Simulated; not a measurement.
Crystal: CrAgO2.

```
Ag Cr O
1.0
     1.49250    0.86170    6.17000
    -1.49250    0.86170    6.17000
     0.00000   -1.72339    6.17000
Ag Cr O
1 1 2
Direct
  0.00000 0.00000 0.00000
  0.50000 0.50000 0.50000
  0.88810 0.88810 0.88810
  0.11190 0.11190 0.11190
```

Program: an electronic-structure code. Alike in all runs: task band structure; potentials or basis built-in PAW; spin collinear, ferromagnetic start; cell as given; k mesh 10 × 10 × 10; smearing fermi-dirac 0.05 eV.

Task: Order these runs on this cell by their pressure, lowest first.
A. level PBEsol; cutoff (eV) 420
B. level LDA; cutoff (eV) 420
C. level r2SCAN; cutoff (eV) 500

Result: B (-9.7 GPa), A (-3.4 GPa), C (0.3 GPa).

Caveats: a cell with one magnetic atom can't hold antiferromagnetic order, which such compounds often take; the PAW data sets come from PBE, with cores solved anew for the run's functional, which leaves a small shift of forces and pressure; the magnetic or orbital state may not be the lowest (some runs).

Not every run made on this cell is shown here.

Wall time of the runs with 4 atoms in the input: PBEsol band structure, 13 s; LDA band structure, 15 s; r2SCAN band structure, 31 s. They ran on 2 threads of AMD EPYC 7R43 (Zen 3). This isn't a like-for-like benchmark. The hosts were shared, so the times are rough. The program was a development build.
